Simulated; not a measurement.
Here is a calculation.

input.yaml

```yaml
crystal:
  lattice:
    - [4.25, -1.584, 0.0]
    - [4.25, 1.584, 0.0]
    - [-3.6613405039, 0.0, 6.5065921737]
  atoms:
    - { symbol: W, position: [0.1582, 0.1582, 0.7065] }
    - { symbol: W, position: [0.8418, 0.8418, 0.2935] }
    - { symbol: P, position: [0.4012, 0.4012, 0.6032] }
    - { symbol: P, position: [0.5988, 0.5988, 0.3968] }
    - { symbol: P, position: [0.862, 0.862, 0.9759] }
    - { symbol: P, position: [0.138, 0.138, 0.0241] }
hamiltonian:
  xc: lda
  pseudopotentials: { kind: paw }
kpoints:
  mp_grid: { grid: [9, 9, 4] }
scf:
  occupations: { method: fermi_dirac, width: 0.05 }
output:
  forces: true
  stress: true
  eigenvalues: true
relax:
  f_tol: 0.01
  max_steps: 40
  cell: { stress_tol: 0.05 }
```

Potentials or basis: built-in PAW.

The run is started by

```console
$ dft run input.yaml --threads 2 --pin off --max-ram 5632MiB --backend cpu --events-out ev --progress --plain --runs-dir out
```

(1) Predict the space group after relaxing (to 0.05 Å).

(2) Estimate the relaxed cell.

(3) Estimate the band gap on the k mesh.

## Answers

(1) C2/m (No. 12).

(2) a = 4.492 Å, b = 4.492 Å, c = 7.404 Å, α = 117.19°, β = 117.19°, γ = 40.83°.

(3) none (metal or under the smearing width).

A run of the LDA cell relaxation behind this (6 atoms in its input) needed 37 s (wall time) on 2 threads of Arm Neoverse V2, with a peak memory of 0.49 GiB. The host was shared with other jobs. The program was a development build.
